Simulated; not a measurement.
## Pressure series of Sr$_{2}$NCl (R-3m)

```yaml
crystal:
  lattice:
    - [1.92377, 1.11069, 6.97376]
    - [-1.92377, 1.11069, 6.97376]
    - [0.00000, -2.22138, 6.97376]
  atoms:
    - { symbol: Sr, position: [0.23051, 0.23051, 0.23051] }
    - { symbol: Sr, position: [0.76949, 0.76949, 0.76949] }
    - { symbol: N, position: [0.50000, 0.50000, 0.50000] }
    - { symbol: Cl, position: [0.00000, 0.00000, 0.00000] }
```

This is the zero-pressure cell under PBEsol. Cell and atoms are relaxed by PAW (default files of the program, cutoff 420 eV, stress met within about 0.05 GPa) at each pressure, in this structure whether or not another phase would take over; P is the pressure reached, less that of this cell. Levels come from PBEsol, all-electron LAPW, scalar-relativistic; k mesh 8×8×8, fixed occupations, basis error target 0.5 meV/atom. Conduction levels are in eV over the valence top (at F), at fixed fractional wave vectors.

```tsv
P (GPa)	V/V₀	c/a	F (oblique)	Γ	L (oblique)	T ∥ z
-1.94	1.0410	5.4532	1.882	1.907	2.614	3.041
0.00	1.0000	5.4376	1.781	2.072	2.612	3.059
2.00	0.9659	5.4290	1.689	2.229	2.606	3.076
4.02	?	?	?	?	?	?
7.02	0.9015	5.4233	1.493	2.574	2.583	3.112
10.02	0.8719	5.4270	1.392	2.752	2.564	3.129
15.02	0.8317	5.4420	1.242	2.967	2.527	3.157
```

Task: Fit the third-order Birch-Murnaghan equation to the rows shown.

Result: With f = [(V₀/V)^(2/3) − 1]/2, the normalised pressure F = P/[3f(1 + 2f)^(5/2)] is 52.4 GPa at f = -0.0132, 53.8 GPa at f = 0.0117, 55.0 GPa at f = 0.0358, 55.6 GPa at f = 0.0478, 56.4 GPa at f = 0.0653. The line F = B₀[1 + (3/2)(B′ − 4)f] gives B₀ = 53.1 GPa and B′ = 4.6.

Task: What are the volume deformation potentials and pressure coefficients of these levels at zero pressure?

Result: 

```csv
level,dE/dlnV (eV),dE/dP = −(dE/dlnV)/B₀ (meV/GPa),mean slope up to 2.0 GPa (meV/GPa)
F (oblique),2.58,-48.6,-46.0
Γ,-4.39,82.6,78.2
L (oblique),0.10,-1.9,-2.8
T ∥ z,-0.46,8.7,8.5
```

dE/dlnV is the slope of a cubic fit in ln V at V₀. The last column is read from two rows and shows how the slope bends with pressure.

Task: What belongs in the row at 4.02 GPa?

Result: The fits give V/V₀ = 0.9370 and F (oblique) = 1.605 eV. Computed: V/V₀ = 0.9371, c/a = 5.4246, F (oblique) = 1.606, Γ = 2.375, L (oblique) = 2.598, T ∥ z = 3.091.

Known limits: no other phase was computed; many crystals of this kind change structure within this range, and rows or crossings beyond such a change describe a metastable lattice; no spin-orbit coupling on heavy atoms; the frozen-core PAW files of the relaxations were fitted under PBE, their cores solved anew for this functional; semilocal gaps are low, and the spacing of valleys can be off by tenths of an eV; levels are read at fixed fractional k, so an edge that moves off these points is missed.

Timing: 14 timed runs behind this (inputs of 4 atoms) took 24 to 74 s of wall time each (median 50 s), on one thread of Intel Xeon Platinum 8488C (Sapphire Rapids). Launch command: `dft run input.yaml --threads 1 --pin off --max-ram 3072MiB --backend cpu --events-out ev --progress --plain --runs-dir out`. The hosts were shared, and the program was a development build.
